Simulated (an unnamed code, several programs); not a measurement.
Energy against volume for a 4-atom cell of CsLuS2 (R-3m) from a materials database, at fixed shape and fractional coordinates, computed by several methods (PBE and r2SCAN, where shown, with plane waves in the unnamed code); the cell shown is that of r2SCAN. With free coordinates or axes held, a curve is too stiff, and on another method's shape its minimum isn't the method's own volume. The symmetry is R-3m (No. 166, trigonal); a = 3.999 Å, c = 24.101 Å in the conventional setting, 27.81 Å³ an atom. Cs has 6 S at 3.46 Å; Lu has 6 S at 2.72 Å; S has 3 Lu at 2.72 Å and 3 Cs at 3.46 Å. No spin polarisation and no zero-point or thermal motion. Energies count from each curve's lowest point; fits are third-order Birch-Murnaghan.

```cif
data_structure
_symmetry_space_group_name_H-M 'R-3m:H'
_symmetry_Int_Tables_number 166
_cell_length_a 3.9987
_cell_length_b 3.9987
_cell_length_c 24.1006
_cell_angle_alpha 90.000
_cell_angle_beta 90.000
_cell_angle_gamma 120.000
_cell_volume 333.73
loop_
_atom_site_label
_atom_site_type_symbol
_atom_site_symmetry_multiplicity
_atom_site_Wyckoff_symbol
_atom_site_fract_x
_atom_site_fract_y
_atom_site_fract_z
_atom_site_occupancy
Cs1 Cs 3 a 0.00000 0.00000 0.00000 1
Lu1 Lu 3 b 0.66667 0.33333 0.83333 1
S1 S 6 c 0.00000 0.00000 0.77378 1
```

r2SCAN, on the shape of its own relaxed cell:
```tsv
V (Å³/atom)	E (meV/atom)
26.142	19.31
26.976	4.61
27.811	0.00
28.645	4.04
29.479	15.49
```
V₀ = 27.82 Å³ an atom and B₀ = 55 GPa.

light PBE (260 eV and a coarse mesh), on the shape of the cell shown:
```tsv
V (Å³/atom)	E (meV/atom)
25.586	51.01
26.698	18.31
27.811	4.49
28.923	0.00
30.035	14.18
31.148	37.17
```
The points scatter about the fit by more than 0.3 meV an atom, since at so low a cutoff the number of plane waves jumps with the volume, so no fit is quoted.

PBE, on the shape of its own relaxed cell:
```csv
V (Å³/atom),E (meV/atom)
26.530,17.70
27.377,4.20
28.223,0.00
29.070,3.75
29.917,14.31
```
V₀ = 28.23 Å³ an atom and B₀ = 50 GPa.

Wall time of the runs with 4 atoms in the input, where recorded: PBE single point (11 runs), 0.89 to 3.4 s each; r2SCAN single point (5 runs), 7.3 to 8.3 s each. They ran on 2 threads of Arm Neoverse V2. Launch command: `dft run input.yaml --threads 2 --pin off --max-ram 2764MiB --backend cpu --events-out ev --progress --plain --runs-dir out`. The times give a sense of scale, and aren't a controlled comparison. The hosts were shared, and the unnamed code was a development build.
